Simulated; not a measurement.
**Vacancy hop by nudged elastic band: LaZn**

Launch command:

```bash
dft run input.yaml --threads 4 --pin off --max-ram 8192MiB --backend cpu --events-out ev --progress --plain --runs-dir out
```

input.yaml:

```yaml
crystal:
  lattice:
    - [7.61333, 0.0, 0.0]
    - [0.0, 7.61333, 0.0]
    - [0.0, 0.0, 7.61333]
  atoms:
    - { symbol: La, position: [-0.00090405, -0.00018626, -0.00192424] }
    - { symbol: Zn, position: [0.24245158, 0.25407097, 0.24905849] }
    - { symbol: La, position: [-0.00202415, 0.00297864, 0.49612531] }
    - { symbol: Zn, position: [0.24833173, 0.24966819, 0.75145145] }
    - { symbol: La, position: [0.00182652, 0.50039167, 0.00405955] }
    - { symbol: La, position: [-0.00052556, 0.4986771, 0.5008079] }
    - { symbol: Zn, position: [0.24873348, 0.75226866, 0.75147385] }
    - { symbol: La, position: [0.50232904, -0.00242618, -0.00015019] }
    - { symbol: Zn, position: [0.74470519, 0.2485828, 0.2484602] }
    - { symbol: La, position: [0.49743951, -0.00220754, 0.50276367] }
    - { symbol: Zn, position: [0.74899456, 0.24297135, 0.74707614] }
    - { symbol: La, position: [0.50150673, 0.50004015, 0.00413069] }
    - { symbol: Zn, position: [0.74982012, 0.7461859, 0.24982065] }
    - { symbol: La, position: [0.50014185, 0.4972556, 0.49925819] }
    - { symbol: Zn, position: [0.74961315, 0.74574131, 0.74691544] }
kpoints:
  mp_grid: { grid: [2, 2, 2] }
magnetization:
  spin_polarized: false
scf:
  occupations: { method: fermi_dirac, width: 0.05 }
hamiltonian:
  pseudopotentials: { kind: paw }
  xc: pbe
basis:
  ecutwfc: 420
neb:
  images: 3
  relax_end_points: true
  climbing: true
  f_tol: 0.05
  max_iterations: 40
  order_check: false
  final_atoms:
    - { symbol: La, position: [-0.00090405, -0.00018626, -0.00192424] }
    - { symbol: Zn, position: [0.24745649, 0.74674321, 0.24948263] }
    - { symbol: La, position: [-0.00202415, 0.00297864, 0.49612531] }
    - { symbol: Zn, position: [0.24833173, 0.24966819, 0.75145145] }
    - { symbol: La, position: [0.00182652, 0.50039167, 0.00405955] }
    - { symbol: La, position: [-0.00052556, 0.4986771, 0.5008079] }
    - { symbol: Zn, position: [0.24873348, 0.75226866, 0.75147385] }
    - { symbol: La, position: [0.50232904, -0.00242618, -0.00015019] }
    - { symbol: Zn, position: [0.74470519, 0.2485828, 0.2484602] }
    - { symbol: La, position: [0.49743951, -0.00220754, 0.50276367] }
    - { symbol: Zn, position: [0.74899456, 0.24297135, 0.74707614] }
    - { symbol: La, position: [0.50150673, 0.50004015, 0.00413069] }
    - { symbol: Zn, position: [0.74982012, 0.7461859, 0.24982065] }
    - { symbol: La, position: [0.50014185, 0.4972556, 0.49925819] }
    - { symbol: Zn, position: [0.74961315, 0.74574131, 0.74691544] }
```

Origin of the cell: a database entry, scaled a little.

The cell is 2×2×2 cells of LaZn with one Zn taken out; atom 2 (Zn) hops into the empty site, 3.75 Å away before the end points are relaxed. All atoms were shaken by about 0.02 Å first.

Output (shortened):

```
SCF iter   1: F=—  HF=-73238.232054 eV  Δρ=2.52e-3  dr2=7.79e-2
SCF iter   2: F=—  HF=-73238.216240 eV  Δρ=1.43e-3  dr2=1.84e-2
SCF iter   3: F=—  HF=-73238.215052 eV  Δρ=8.33e-4  dr2=4.62e-3
[… 3 lines left out …]
SCF iter   7: F=—  HF=-73238.214582 eV  Δρ=1.71e-5  dr2=1.73e-6
SCF iter   8: F=—  HF=-73238.214582 eV  Δρ=4.25e-6  dr2=1.67e-7
SCF iter   9: F=-73238.214582 eV  HF=-73238.214582 eV  Δρ=1.28e-6  dr2=1.63e-8
NEB iter   1: max|band force component| = 1.160e0 eV/Å  barrier→ = 2.3492 eV  barrier← = 2.3492 eV  Δτ_max = 0.2000 Å  (54 SCF iters)
NEB iter   2: max|band force component| = 3.453e-1 eV/Å  barrier→ = 1.5773 eV  barrier← = 1.5773 eV  CI = image 2  Δτ_max = 0.1268 Å  (35 SCF iters)
NEB iter   3: max|band force component| = 2.235e-1 eV/Å  barrier→ = 1.4607 eV  barrier← = 1.4607 eV  CI = image 2  Δτ_max = 0.0924 Å  (30 SCF iters)
NEB iter   4: max|band force component| = 6.069e-2 eV/Å  barrier→ = 1.4322 eV  barrier← = 1.4322 eV  CI = image 2  Δτ_max = 0.0286 Å  (30 SCF iters)
NEB iter   5: max|band force component| = 1.370e-2 eV/Å  barrier→ = 1.4299 eV  barrier← = 1.4299 eV  CI = image 2  Δτ_max = 0.0000 Å  (22 SCF iters)
--- NEB band (5 images, 5 band iterations, 171 SCF iterations, 40 more in tests of the images' electronic states and relaxations of end points) ---
  forward barrier  = 1.429867 eV
  backward barrier = 1.429861 eV
  lagrangian_above_aufbau_ev (what the smearing adds, to first order; not taken off the barriers): saddle image -0.040797 eV, end points -0.086065 and -0.085780 eV
  climbing image's point = of an order that was not read
  energies are F+E_penalty+E_count in eV, relative to image 0
  image     s (Å)  Δ vs image 0  max|band force component| (eV/Å)
      0    0.0000      0.000000                                 —
      1    1.0196      0.598186                          1.370e-2
  *   2    2.0391      1.429867                          6.440e-3
      3    3.0584      0.598458                          1.366e-2
      4    4.0778      0.000006                                 —
```

The converged band:

| image | path over all atoms (Å) | ΔF (eV) | Zn x | y | z (Å) |
| --- | --- | --- | --- | --- | --- |
| 0 | 0.00 | 0.000 | 1.89 | 1.90 | 1.90 |
| 1 | 1.02 | 0.598 | 1.90 | 2.76 | 1.90 |
| 2 | 2.04 | 1.430 | 1.90 | 3.80 | 1.90 |
| 3 | 3.06 | 0.598 | 1.90 | 4.83 | 1.90 |
| 4 | 4.08 | 0.000 | 1.90 | 5.70 | 1.90 |

Relaxed start, forces in eV/Å:

```xyz
15
Lattice="7.613 0.000 0.000 0.000 7.613 0.000 0.000 0.000 7.613" Properties=species:S:1:pos:R:3:forces:R:3 pbc="T T T" image=0
La   -0.028    0.010   -0.019    0.001    0.000    0.001
Zn    1.894    1.896    1.902    0.000   -0.001    0.001
La   -0.028    0.011    3.825    0.001   -0.001   -0.001
Zn    1.894    1.894    5.711    0.001    0.001   -0.001
La   -0.028    3.780   -0.019    0.001    0.001    0.000
La   -0.027    3.780    3.825    0.000    0.001   -0.001
Zn    1.895    5.703    5.710   -0.001   -0.002   -0.001
La    3.818    0.011   -0.019   -0.002    0.000    0.000
Zn    5.701    1.896    1.903    0.002    0.000    0.001
La    3.817    0.011    3.825   -0.001   -0.001   -0.001
Zn    5.702    1.895    5.709   -0.001    0.001    0.001
La    3.816    3.780   -0.019   -0.001    0.000    0.000
Zn    5.701    5.701    1.904   -0.001    0.000    0.000
La    3.816    3.779    3.825    0.000    0.000    0.000
Zn    5.700    5.701    5.708    0.001    0.001    0.001
```

Highest image (2), forces in eV/Å:

```xyz
15
Lattice="7.613 0.000 0.000 0.000 7.613 0.000 0.000 0.000 7.613" Properties=species:S:1:pos:R:3:forces:R:3 pbc="T T T" image=2
La    0.035   -0.010    0.043   -0.002    0.000   -0.002
Zn    1.896    3.797    1.903    0.000    0.000    0.000
La    0.035   -0.010    3.764   -0.002    0.000    0.002
Zn    1.896    1.913    5.710    0.000    0.006    0.000
La   -0.216    3.797   -0.209   -0.001    0.000   -0.001
La   -0.216    3.797    4.015   -0.001    0.000    0.001
Zn    1.896    5.680    5.710    0.000   -0.006    0.000
La    3.756   -0.010    0.043    0.002    0.000   -0.002
Zn    5.702    1.913    1.903    0.000    0.006    0.000
La    3.756   -0.010    3.764    0.002    0.000    0.002
Zn    5.702    1.559    5.710    0.000   -0.001    0.000
La    4.008    3.797   -0.209    0.001    0.000   -0.001
Zn    5.702    5.680    1.903    0.000   -0.006    0.000
La    4.007    3.797    4.015    0.001    0.000    0.001
Zn    5.702    6.034    5.710    0.000    0.001    0.000
```

Relaxed end, forces in eV/Å:

```xyz
15
Lattice="7.613 0.000 0.000 0.000 7.613 0.000 0.000 0.000 7.613" Properties=species:S:1:pos:R:3:forces:R:3 pbc="T T T" image=4
La   -0.026   -0.031   -0.019    0.002    0.002    0.002
Zn    1.897    5.698    1.902    0.000    0.001    0.000
La   -0.025   -0.031    3.825    0.002    0.001   -0.002
Zn    1.897    1.891    5.710    0.000    0.000    0.000
La   -0.025    3.814   -0.019    0.001   -0.002    0.001
La   -0.025    3.814    3.826    0.001   -0.002   -0.002
Zn    1.897    5.700    5.711    0.000   -0.001   -0.001
La    3.820   -0.031   -0.018   -0.002    0.002    0.001
Zn    5.703    1.893    1.904    0.000   -0.001    0.000
La    3.819   -0.031    3.825   -0.002    0.002   -0.002
Zn    5.703    1.891    5.709    0.000    0.001    0.001
La    3.820    3.814   -0.020   -0.002   -0.002    0.002
Zn    5.704    5.697    1.904    0.000    0.001    0.000
La    3.819    3.814    3.826   -0.001   -0.002   -0.002
Zn    5.704    5.698    5.709    0.000    0.000    0.001
```

Barrier of this path: 1.43 eV forwards, 1.43 eV backwards, after 5 band iterations.

Caveats: no spin-orbit coupling, though heavy elements are present; the k mesh is coarse if the cell is a metal; a small cell with a neutral vacancy and no spin, whose shape can make like sites unlike; the cell is held at a rescaled volume, and strain moves barriers; the hop was drawn among near neighbours and need not be the easiest path; few images and a loose tolerance, and neither the top nor the ends were tested for their order.

The run took 4.1 min on 4 threads of Intel(R) Xeon(R) Platinum 8488C (Sapphire Rapids) (shared host), peak memory 2.1 GiB, from the program's own first density.
